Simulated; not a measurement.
**Energy ranking of Al2Fe structures**

The calculation used DFT PBE, scalar-relativistic, plane waves, PAW. All cells share a 420 eV cutoff and Γ-centred k meshes spaced at most 0.3 Å⁻¹ (0.19 for metals, 2π included).

Temperature and zero-point effects are left out. Larger cells and other orderings weren't all tried, so the list isn't exhaustive. The k mesh leaves about 4 meV/atom of noise in metals. Magnetic atoms first started from parallel or listed moments, and other orders weren't tried. A dash marks a run without spin. The functional can misorder magnetic and non-magnetic phases.

```json
{"#": "1", "started from": "MoSi2 (C11b) type", "space group": "I4/mmm (No. 139)", "atoms": "3", "V (Å³/atom)": "12.8", "ΔE (meV/atom)": "0", "gap on mesh (eV)": "0.00", "net m per atom / largest site m (μB)": "-"}
{"#": "2", "started from": "cubic Laves (C15) type", "space group": "Fd-3m (No. 227)", "atoms": "6", "V (Å³/atom)": "14.7", "ΔE (meV/atom)": "645", "gap on mesh (eV)": "0.00", "net m per atom / largest site m (μB)": "0.72 / 2.40"}
```

The lowest structure: Space group I4/mmm (No. 139), tetragonal, a = 3.003 Å, c = 8.509 Å. Around Al lie 4 Fe at 2.49 Å, 5 Al at 2.61–2.69 Å, 1 Fe at 2.95 Å and 4 Al at 3.00 Å; around Fe lie 8 Al at 2.49 Å, 2 Al at 2.95 Å and 4 Fe at 3.00 Å. Its energy against the elements is -0.35 eV/atom. Formation energies are uncorrected and refer to the lowest elemental structures computed at the same level.

Space group I4/mmm (No. 139). a = 3.003 Å, b = 3.003 Å, c = 8.509 Å, α = 90.00°, β = 90.00°, γ = 90.00°
| atom | site | symmetry | x | y | z |
| --- | --- | --- | --- | --- | --- |
| Al | 4e | 4mm | 0.5000 | 0.5000 | 0.1533 |
| Fe | 2a | 4/mmm | 0.0000 | 0.0000 | 0.0000 |

The second: Space group Fd-3m (No. 227), cubic, a = 7.062 Å. Around Al lie 6 Al at 2.50 Å and 6 Fe at 2.93 Å; Fe has 12 Al at 2.93 Å and 4 Fe at 3.06 Å.

Cost: 6 of the runs behind this took 1.9 to 69 s of wall time each (median 26 s), on 1 to 2 threads of Arm Neoverse V2 (where recorded). Launch command of the longest: `dft run input.yaml --threads 1 --pin off --max-ram 2560MiB --backend cpu --events-out ev --progress --plain --runs-dir out`. Some hosts were shared with other jobs. The program was a development build.
